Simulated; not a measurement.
Crystal: TiPd3.

```
CELL_PARAMETERS angstrom
3.82000 0.00000 0.00000
0.00000 3.82000 0.00000
0.00000 0.00000 3.82000
ATOMIC_POSITIONS crystal
Pd 0.50000 0.50000 0.00000
Pd 0.50000 0.00000 0.50000
Pd 0.00000 0.50000 0.50000
Ti 0.00000 0.00000 0.00000
```

Base run:

* Program: an electronic-structure code
* Functional: PBEsol
* Potentials or basis: all-electron LAPW, scalar-relativistic
* Cutoff: 258 eV
* Density cutoff: 1033 eV
* Basis error allowed: 0.002 eV/atom
* k mesh: 7 × 7 × 7
* Occupations: fermi-dirac, width 0.05 eV
* Spin: no spin polarisation

Its results: pressure 8.4 GPa.

Question: After a change of settings the same cell gave: pressure 13.0 GPa. Which change was it?
A. basis error allowed from 0.002 eV/atom to 0.001 eV/atom
B. functional from PBEsol to LDA
C. functional from PBEsol to r2SCAN

Answer: C.

Not every run made on this cell is shown here.

Timing: 4 timed runs behind this (inputs of 4 atoms) needed 12 to 15 s of wall time each, on 2 threads of Intel Xeon 6975P-C (Granite Rapids) or Intel Xeon Platinum 8488C (Sapphire Rapids). The hosts were shared, so the times are rough. The program was a development build.
